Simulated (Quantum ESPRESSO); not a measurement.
# AlGaP2 (P-4m2) in Quantum ESPRESSO: notebook

The runs below take AlGaP2 through single point, equation of state, with PBEsol.

All numbers are computed with Quantum ESPRESSO 7.5; they aren't measurements. Logs are shortened: lines on timing, memory, paths and dates and some standing lists are left out, and cuts for length are marked.

## 1. Starting point

It takes space group P-4m2 (No. 115, tetragonal). Conventional cell: a = 3.865 Å, b = 3.865 Å, c = 5.456 Å, α = 90.00°, β = 90.00°, γ = 90.00°. Ga (site symmetry -4m2) is surrounded by 4 P at 2.37 Å. P (site symmetry 2mm) is surrounded by 2 Al at 2.36 Å and 2 Ga at 2.37 Å. Around Al (site symmetry -4m2) lie 4 P at 2.36 Å.

The cell comes from a database or a generator and needn't be the stable form of this composition.

## 2. Single point, PBEsol, 19.16 Å³/atom

Input file pw.in:

```
&CONTROL
  calculation = 'scf'
  prefix = 'pwscf'
  outdir = './tmp'
  pseudo_dir = './pseudo'
  tstress = .true.
  disk_io = 'nowf'
/
&SYSTEM
  ibrav = 0
  nat = 4
  ntyp = 3
  ecutwfc = 56
  ecutrho = 448
  nbnd = 24
  occupations = 'smearing'
  smearing = 'fd'
  degauss = 0.00367493
/
&ELECTRONS
  conv_thr = 8d-10
  electron_maxstep = 120
  mixing_beta = 0.5
/
ATOMIC_SPECIES
Ga    69.7230 ga_pbesol_v1.4.uspp.F.UPF
P     30.9738 p_pbesol_v1.5.uspp.F.UPF
Al    26.9815 al_pbesol_v1.uspp.F.UPF
CELL_PARAMETERS angstrom
   3.7865825996    0.0000000000    0.0000000000
   0.0000000000    3.7865825996    0.0000000000
   0.0000000000    0.0000000000    5.3442376253
ATOMIC_POSITIONS crystal
Ga     0.0000000000    0.0000000000    0.0000000000
P      0.5000000000    0.0000000000    0.7496088000
P      0.0000000000    0.5000000000    0.2503912000
Al     0.5000000000    0.5000000000    0.5000000000
K_POINTS automatic
7 7 5 0 0 0
```

Potentials or basis: GBRV 1.5 PBEsol.

On the command line:

```console
OMP_NUM_THREADS=1 mpirun -n 2 pw.x -nk 2 -in pw.in > pw.out
```

pw.out:

```text
This program is part of the open-source Quantum ESPRESSO suite
     for quantum simulation of materials; please cite
         "P. Giannozzi et al., J. Phys.:Condens. Matter 21 395502 (2009);
         "P. Giannozzi et al., J. Phys.:Condens. Matter 29 465901 (2017);
         "P. Giannozzi et al., J. Chem. Phys. 152 154105 (2020);
     in publications or presentations arising from this work. More details at

     Message from routine setup:
     using ibrav=0 with symmetry is DISCOURAGED, use correct ibrav instead

     K-points division:     npool     =       2
     Subspace diagonalization in iterative solution of the eigenvalue problem:
     a serial algorithm will be used

     G-vector sticks info
     --------------------
     sticks:   dense  smooth     PW     G-vecs:    dense   smooth      PW
     Sum        1829     917    261                82721    29197    4549

     Using Slab Decomposition

     bravais-lattice index     =            0
     lattice parameter (alat)  =       7.1556  a.u.
     unit-cell volume          =     517.1032 (a.u.)^3
     number of atoms/cell      =            4
     number of atomic types    =            3
     number of electrons       =        32.00
     number of Kohn-Sham states=           24
     kinetic-energy cutoff     =      56.0000  Ry
     charge density cutoff     =     448.0000  Ry
     scf convergence threshold =      8.0E-10
     mixing beta               =       0.5000
     number of iterations used =            8  plain     mixing
     Exchange-correlation= SLA  PW   PSX  PSC
                           (   1   4  10   8   0   0   0)

     celldm(1)=   7.155604  celldm(2)=   0.000000  celldm(3)=   0.000000
     celldm(4)=   0.000000  celldm(5)=   0.000000  celldm(6)=   0.000000

     crystal axes: (cart. coord. in units of alat)
               a(1) = (   1.000000   0.000000   0.000000 )
               a(2) = (   0.000000   1.000000   0.000000 )
               a(3) = (   0.000000   0.000000   1.411362 )

     reciprocal axes: (cart. coord. in units 2 pi/alat)
               b(1) = (  1.000000  0.000000  0.000000 )
               b(2) = (  0.000000  1.000000  0.000000 )
               b(3) = (  0.000000  0.000000  0.708536 )

     PseudoPot. # 1 for Ga read from file:
     ga_pbesol_v1.4.uspp.F.UPF
     Pseudo is Ultrasoft + core correction, Zval = 19.0
     Generated by new atomic code, or converted to UPF format
     Using radial grid of  871 points,  6 beta functions with:
                l(1) =   0
                l(2) =   0
                l(3) =   1
                l(4) =   1
                l(5) =   2
                l(6) =   2
     Q(r) pseudized with  8 coefficients,  rinner =    1.250   1.250   1.250
                                                       1.250   1.250

     PseudoPot. # 2 for P  read from file:
     p_pbesol_v1.5.uspp.F.UPF
     Pseudo is Ultrasoft + core correction, Zval =  5.0
     Generated by new atomic code, or converted to UPF format
     Using radial grid of  903 points,  6 beta functions with:
                l(1) =   0
                l(2) =   0
                l(3) =   1
                l(4) =   1
                l(5) =   2
                l(6) =   2
     Q(r) pseudized with  8 coefficients,  rinner =    1.300   1.300   1.300
                                                       1.300   1.300

     PseudoPot. # 3 for Al read from file:
     al_pbesol_v1.uspp.F.UPF
     Pseudo is Ultrasoft + core correction, Zval =  3.0
     Generated by new atomic code, or converted to UPF format
     Using radial grid of  893 points,  3 beta functions with:
                l(1) =   0
                l(2) =   1
                l(3) =   2
     Q(r) pseudized with  8 coefficients,  rinner =    0.900   0.900   0.900
                                                       0.900   0.900

     atomic species   valence    mass     pseudopotential
     Ga               19.00    69.72300     Ga( 1.00)
     P                 5.00    30.97380     P ( 1.00)
     Al                3.00    26.98150     Al( 1.00)

      8 Sym. Ops. (no inversion) found

   Cartesian axes

     site n.     atom                  positions (alat units)
         1        Ga     tau(   1) = (   0.0000000   0.0000000   0.0000000  )
         2        P      tau(   2) = (   0.5000000   0.0000000   1.0579691  )
         3        P      tau(   3) = (   0.0000000   0.5000000   0.3533925  )
         4        Al     tau(   4) = (   0.5000000   0.5000000   0.7056808  )

     number of k points=    30  Fermi-Dirac smearing, width (Ry)=  0.0037
                       cart. coord. in units 2pi/alat
        k(    1) = (   0.0000000   0.0000000   0.0000000), wk =   0.0081633
        k(    2) = (   0.0000000   0.0000000   0.1417071), wk =   0.0163265
        k(    3) = (   0.0000000   0.0000000   0.2834142), wk =   0.0163265
        k(    4) = (   0.0000000   0.1428571   0.0000000), wk =   0.0326531
        k(    5) = (   0.0000000   0.1428571   0.1417071), wk =   0.0653061
        k(    6) = (   0.0000000   0.1428571   0.2834142), wk =   0.0653061
[... 22 lines left out ...]
        k(   29) = (   0.4285714   0.4285714   0.1417071), wk =   0.0653061
        k(   30) = (   0.4285714   0.4285714   0.2834142), wk =   0.0653061

     Dense  grid:    82721 G-vectors     FFT dimensions: (  50,  50,  72)

     Smooth grid:    29197 G-vectors     FFT dimensions: (  36,  36,  50)

     Initial potential from superposition of free atoms

     starting charge      30.9973, renormalised to      32.0000
     Starting wfcs are   24 randomized atomic wfcs

     Self-consistent Calculation

     iteration #  1     ecut=    56.00 Ry     beta= 0.50
     Davidson diagonalization with overlap
     ethr =  1.00E-02,  avg # of iterations =  5.7

     total energy              =    -451.22402538 Ry
     estimated scf accuracy    <       3.30088753 Ry

     iteration #  2     ecut=    56.00 Ry     beta= 0.50
     Davidson diagonalization with overlap
     ethr =  1.00E-02,  avg # of iterations =  2.0
[... 70 lines left out ...]
     iteration # 11     ecut=    56.00 Ry     beta= 0.50
     Davidson diagonalization with overlap
     ethr =  5.93E-12,  avg # of iterations =  4.1

     negative rho (up, down):  3.535E-07 0.000E+00

     End of self-consistent calculation

          k = 0.0000 0.0000 0.0000 (  3633 PWs)   bands (ev):

   -86.7531 -86.7515 -86.7515  -7.4880  -7.3790  -7.3790  -7.3229  -7.2840
    -5.4787  -2.5270   0.6634   4.3685   4.3685   6.8996   6.9653   6.9653
     8.4084   8.7619  10.0974  11.1454  11.1476  11.1476  16.1290  16.2766

          k = 0.0000 0.0000 0.1417 (  3656 PWs)   bands (ev):

   -86.7531 -86.7515 -86.7515  -7.4908  -7.3793  -7.3793  -7.3221  -7.2840
    -5.3107  -3.0558   1.3700   4.5288   4.5288   6.0395   6.5463   6.5463
     8.4476   9.2564  10.6553  10.9173  11.7676  11.7676  15.0752  16.7418
[... 163 lines left out ...]
          k = 0.4286 0.4286 0.2834 (  3653 PWs)   bands (ev):

   -86.7531 -86.7515 -86.7515  -7.4555  -7.4520  -7.3432  -7.3218  -7.2912
    -2.6528  -2.5280   0.4963   1.5771   2.9840   3.3042   4.0278   4.2562
    10.2294  10.9069  11.7027  12.4284  12.8864  13.9514  14.3086  15.2548

     the Fermi energy is     7.6550 ev

!    total energy              =    -452.75298607 Ry
     estimated scf accuracy    <          9.2E-11 Ry
     smearing contrib. (-TS)   =      -0.00000000 Ry
     internal energy E=F+TS    =    -452.75298607 Ry

     The total energy is F=E-TS. E is the sum of the following terms:
     one-electron contribution =    -443.91577928 Ry
     hartree contribution      =     233.81662760 Ry
     xc contribution           =     -64.17715230 Ry
     ewald contribution        =    -178.47668209 Ry

     convergence has been achieved in  11 iterations

     Computing stress (Cartesian axis) and pressure

     negative rho (up, down):  3.535E-07 0.000E+00
          total   stress  (Ry/bohr**3)                   (kbar)     P=       55.40
   0.00037665  -0.00000000   0.00000000           55.41       -0.00        0.00
  -0.00000000   0.00037665   0.00000000           -0.00       55.41        0.00
   0.00000000   0.00000000   0.00037645            0.00        0.00       55.38

=------------------------------------------------------------------------------=
   JOB DONE.
=------------------------------------------------------------------------------=
```

Run time: 51 s. Hardware: 2 MPI ranks of Intel Xeon Platinum 8375C at 2.90GHz (Ice Lake), shared host; peak memory 0.5 GiB.

Results:

* Free energy: -6160.0182 eV
* Pressure: 5.5 GPa
* Band gap on the k mesh: 1.39 eV, indirect (least direct gap 1.44 eV)

Caveat: an odd mesh through Γ misses points on the zone boundary, where band edges often lie.

## 3. Single point, PBEsol, 19.56 Å³/atom

Changes to pw.in since step 2:

```diff
@@ -29,5 +29,5 @@
 CELL_PARAMETERS angstrom
-   3.7865825996    0.0000000000    0.0000000000
-   0.0000000000    3.7865825996    0.0000000000
-   0.0000000000    0.0000000000    5.3442376253
+   3.8132495529    0.0000000000    0.0000000000
+   0.0000000000    3.8132495529    0.0000000000
+   0.0000000000    0.0000000000    5.3818743415
 ATOMIC_POSITIONS crystal
```

Potentials or basis: GBRV 1.5 PBEsol.

On the command line:

```console
OMP_NUM_THREADS=1 mpirun -n 2 pw.x -nk 2 -in pw.in > pw.out
```

It took 51 s on 2 MPI ranks of Intel Xeon Platinum 8375C at 2.90GHz (Ice Lake), shared host; peak memory 0.52 GiB.

Results (log left out):

| Item | Value |
| --- | --- |
| Free energy | -6160.0635 eV |
| Pressure | 3.3 GPa |
| Band gap on the k mesh | 1.43 eV, indirect (least direct gap 1.48 eV) |

Caveat: an odd mesh through Γ misses points on the zone boundary, where band edges often lie.

## 4. Single point, PBEsol, 19.97 Å³/atom

Changes to pw.in since step 3:

```diff
@@ -29,5 +29,5 @@
 CELL_PARAMETERS angstrom
-   3.8132495529    0.0000000000    0.0000000000
-   0.0000000000    3.8132495529    0.0000000000
-   0.0000000000    0.0000000000    5.3818743415
+   3.8395486567    0.0000000000    0.0000000000
+   0.0000000000    3.8395486567    0.0000000000
+   0.0000000000    0.0000000000    5.4189918892
 ATOMIC_POSITIONS crystal
```

On the command line:

```console
OMP_NUM_THREADS=1 mpirun -n 2 pw.x -nk 2 -in pw.in > pw.out
```

Run time: 50 s. Hardware: 2 MPI ranks of Intel Xeon Platinum 8375C at 2.90GHz (Ice Lake), shared host; peak memory 0.52 GiB.

The run converged. Its results:

```
Free energy            : -6160.0877 eV
Pressure               : 1.4 GPa
Band gap on the k mesh : 1.47 eV, indirect (least direct gap 1.52 eV)
```

Caveat: an odd mesh through Γ misses points on the zone boundary, where band edges often lie.

## 5. Single point, PBEsol, 20.38 Å³/atom

Changes to pw.in since step 4:

```diff
@@ -29,5 +29,5 @@
 CELL_PARAMETERS angstrom
-   3.8395486567    0.0000000000    0.0000000000
-   0.0000000000    3.8395486567    0.0000000000
-   0.0000000000    0.0000000000    5.4189918892
+   3.8654923400    0.0000000000    0.0000000000
+   0.0000000000    3.8654923400    0.0000000000
+   0.0000000000    0.0000000000    5.4556078100
 ATOMIC_POSITIONS crystal
```

On the command line:

```console
OMP_NUM_THREADS=1 mpirun -n 2 pw.x -nk 2 -in pw.in > pw.out
```

Run time: 55 s. Hardware: 2 MPI ranks of Intel Xeon Platinum 8375C at 2.90GHz (Ice Lake), shared host; peak memory 0.54 GiB.

The run converged. Its results:

| Item | Value |
| --- | --- |
| Free energy | -6160.0927 eV |
| Pressure | -0.4 GPa |
| Band gap on the k mesh | 1.51 eV, indirect (least direct gap 1.55 eV) |

Caveat: an odd mesh through Γ misses points on the zone boundary, where band edges often lie.

## 6. Single point, PBEsol, 20.79 Å³/atom

Changes to pw.in since step 5:

```diff
@@ -29,5 +29,5 @@
 CELL_PARAMETERS angstrom
-   3.8654923400    0.0000000000    0.0000000000
-   0.0000000000    3.8654923400    0.0000000000
-   0.0000000000    0.0000000000    5.4556078100
+   3.8910923731    0.0000000000    0.0000000000
+   0.0000000000    3.8910923731    0.0000000000
+   0.0000000000    0.0000000000    5.4917387160
 ATOMIC_POSITIONS crystal
```

Potentials or basis: GBRV 1.5 PBEsol.

On the command line:

```console
OMP_NUM_THREADS=1 mpirun -n 2 pw.x -nk 2 -in pw.in > pw.out
```

Run time: 62 s. Hardware: 2 MPI ranks of Intel Xeon Platinum 8375C at 2.90GHz (Ice Lake), shared host; peak memory 0.54 GiB.

Results (log left out):

| Property | Result |
| --- | --- |
| Free energy | -6160.0806 eV |
| Pressure | -2.0 GPa |
| Band gap on the k mesh | 1.54 eV, indirect (least direct gap 1.58 eV) |

Caveat: an odd mesh through Γ misses points on the zone boundary, where band edges often lie.

## 7. Single point, PBEsol, 21.19 Å³/atom

Changes to pw.in since step 6:

```diff
@@ -29,5 +29,5 @@
 CELL_PARAMETERS angstrom
-   3.8910923731    0.0000000000    0.0000000000
-   0.0000000000    3.8910923731    0.0000000000
-   0.0000000000    0.0000000000    5.4917387160
+   3.9163599147    0.0000000000    0.0000000000
+   0.0000000000    3.9163599147    0.0000000000
+   0.0000000000    0.0000000000    5.5274003563
 ATOMIC_POSITIONS crystal
```

On the command line:

```console
OMP_NUM_THREADS=1 mpirun -n 2 pw.x -nk 2 -in pw.in > pw.out
```

Run time: 59 s. Hardware: 2 MPI ranks of Intel Xeon Platinum 8375C at 2.90GHz (Ice Lake), shared host; peak memory 0.54 GiB.

Results (log left out):

* Free energy: -6160.0531 eV
* Pressure: -3.4 GPa
* Band gap on the k mesh: 1.57 eV, indirect (least direct gap 1.62 eV)

Caveat: an odd mesh through Γ misses points on the zone boundary, where band edges often lie.

## 8. Single point, PBEsol, 21.60 Å³/atom

Changes to pw.in since step 7:

```diff
@@ -29,5 +29,5 @@
 CELL_PARAMETERS angstrom
-   3.9163599147    0.0000000000    0.0000000000
-   0.0000000000    3.9163599147    0.0000000000
-   0.0000000000    0.0000000000    5.5274003563
+   3.9413055548    0.0000000000    0.0000000000
+   0.0000000000    3.9413055548    0.0000000000
+   0.0000000000    0.0000000000    5.5626076772
 ATOMIC_POSITIONS crystal
```

On the command line:

```console
OMP_NUM_THREADS=1 mpirun -n 2 pw.x -nk 2 -in pw.in > pw.out
```

Wall time 46 s (2 MPI ranks of Intel Xeon Platinum 8375C at 2.90GHz (Ice Lake), shared host); peak memory 0.5 GiB.

Results (log left out):

```yaml
Free_energy: -6160.0118 eV
Pressure: -4.7 GPa
Band_gap_on_the_k_mesh: 1.59 eV, indirect (least direct gap 1.60 eV)
```

Caveat: an odd mesh through Γ misses points on the zone boundary, where band edges often lie.

## 9. Equation of state, PBEsol

Potentials or basis: GBRV 1.5 PBEsol.

This step only gathers the single runs of the series.

What came out:

```
Equilibrium volume                        : 20.29 Å³/atom
Bulk modulus at fixed shape and positions : 86 GPa
Pressure derivative of the bulk modulus   : 4.3
```

Energy against volume, from the lowest point:
| volume (Å³/atom) | energy (meV/atom) |
| --- | --- |
| 19.157 | 18.64 |
| 19.564 | 7.30 |
| 19.972 | 1.26 |
| 20.379 | 0.00 |
| 20.787 | 3.02 |
| 21.195 | 9.90 |
| 21.602 | 20.24 |

Caveat: the cell was scaled at fixed shape and fractional positions, which overstates the stiffness of a crystal with free parameters, most of all of layers and chains.
